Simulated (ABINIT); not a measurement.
A run of ABINIT 10.8.3 (patched build):

The input run.abi:

```
# Pseudopotentials
pp_dirpath "./"
pseudos "Bi.upf, O.upf"

# Structure
acell 7.3387894634 7.3387894634 7.3387894634
rprim
     0.5149705604     0.2973183917     0.8039944626
    -0.5149705604     0.2973183917     0.8039944626
     0.0000000000    -0.5946367834     0.8039944626
ntypat 2
znucl 83 8
natom 2
typat 1 2
xred
     0.0072720000     0.0072720000     0.0072720000
     0.2677280000     0.2677280000     0.2677280000

# Plane-wave basis
ecut 42.0

# k points
kptopt 1
ngkpt 8 8 8
nshiftk 1
shiftk 0.0 0.0 0.0

# Exchange and correlation
ixc -116133

# Bands and occupations
nband 15
occopt 3
tsmear 0.05 eV

# SCF cycle
nstep 100
tolvrs 1.0e-10

# Output
iomode 3
prtwf 0
prteig 0
prtebands 0
enunit 1
prtden 1
prtvha 1
prtvclmb 1
prtpot 1
prtelf 1
```

Potentials or basis: PseudoDojo NC SR PBEsol v0.4.1 standard.

The run is started by

```console
$ abinit run.abi > log 2>&1
```

Hardware: 1 thread of Arm Neoverse V2, with other jobs on the host.

Q: Estimate the wall time of this run.

A: Run time: 2.5 min on 1 thread of Arm Neoverse V2 (shared host), peak memory 0.13 GiB. Counts: scf iterations 13, mpi ranks 1, k points 65, bands 15, plane waves 3812.
